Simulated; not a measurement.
Computed with DFT PBE, scalar-relativistic, plane waves, PAW. All cells share a 420 eV cutoff and Γ-centred k meshes spaced at most about 0.3 Å⁻¹ (about 0.25 or finer for metals, 2π included). Cells run with spin keep no moment; the others have no spin polarisation.

Each guess is relaxed in cell and atoms at zero pressure, on a coarse mesh first where it starts far from rest and then on a converged one. The steps can't lower the symmetry of the start, but it can rise. Energies are static (0 K, no zero-point motion).

Two unrelaxed guesses for AlIn2N3:

A.

Space group I4/mmm (No. 139). a = 3.582 Å, b = 3.582 Å, c = 15.197 Å, α = 90.00°, β = 90.00°, γ = 90.00°
| atom | site | symmetry | x | y | z |
| --- | --- | --- | --- | --- | --- |
| Al | 2a | 4/mmm | 0.0000 | 0.0000 | 0.0000 |
| In | 4e | 4mm | 0.5000 | 0.5000 | 0.1667 |
| N | 4e | 4mm | 0.5000 | 0.5000 | 0.3333 |
| N | 2b | 4/mmm | 0.5000 | 0.5000 | 0.0000 |

B.

Space group P4/mmm (No. 123). a = 4.866 Å, b = 4.866 Å, c = 4.732 Å, α = 90.00°, β = 90.00°, γ = 90.00°
```tsv
atom	site	symmetry	x	y	z
Al	1c	4/mmm	0.5000	0.5000	0.0000
In	2g	4mm	0.0000	0.0000	0.2422
N	1d	4/mmm	0.5000	0.5000	0.5000
N	2e	mmm.	0.0000	0.5000	0.5000
```

Question: Where do they end, and which end is lower?

Answer: A ends lower, by 1.49 eV/atom. A: I4/mmm at 16.2 Å³/atom → I4/mmm at 11.7 Å³/atom; B: P4/mmm at 18.7 Å³/atom → P4/mmm at 14.2 Å³/atom. Counting N atoms around Al and In (those within 1.25 times the shortest such distance or 1.15 times the sum of covalent radii, 1.27 where that leaves under three; a plus sign parts nearer from farther groups; the shortest distance is added where it exceeds 1.18 times the sum of covalent radii), the end of A has Al 6, In 5+1 and the end of B has Al 2+8 from 2.8 Å, In 4. End of A. Conventional cell: a = 3.217 Å, c = 13.570 Å. Al has 2 N at 2.09 Å and 4 N at 2.27 Å; In is surrounded by 5 N at 2.20–2.28 Å and 1 N at 2.49 Å; around N on a site of symmetry 4/mmm lie 2 In at 2.20 Å and 4 Al at 2.27 Å; 1 more site not described. End of B. Conventional cell: a = 3.902 Å, c = 5.595 Å. Al has 2 N at 2.80 Å and 8 In at 3.11 Å; In is surrounded by 4 N at 2.39 Å, 2 In at 2.74–2.85 Å, 4 N at 3.08 Å and 4 Al at 3.11 Å; N on a site of symmetry 4/mmm is surrounded by 4 N at 1.95 Å, 2 Al at 2.80 Å and 8 In at 3.08 Å; 1 more site not described.

Cells without such a test can be saddle points. Shaken at random and relaxed again, the end of A falls into a cell with Al and In ordered on zinc blende sites, space group Imm2 (No. 44), 0.34 eV/atom lower, so it is a saddle point or a shallow minimum. Neither end is the lowest form computed: that has Al and In ordered on wurtzite sites, space group Cmc2_1 (No. 36), is reached from a Materials Project cell and lies 0.37 eV/atom below the better end. Some structure types and database cells were kept out of the candidates from the start, so a known form may be missing.
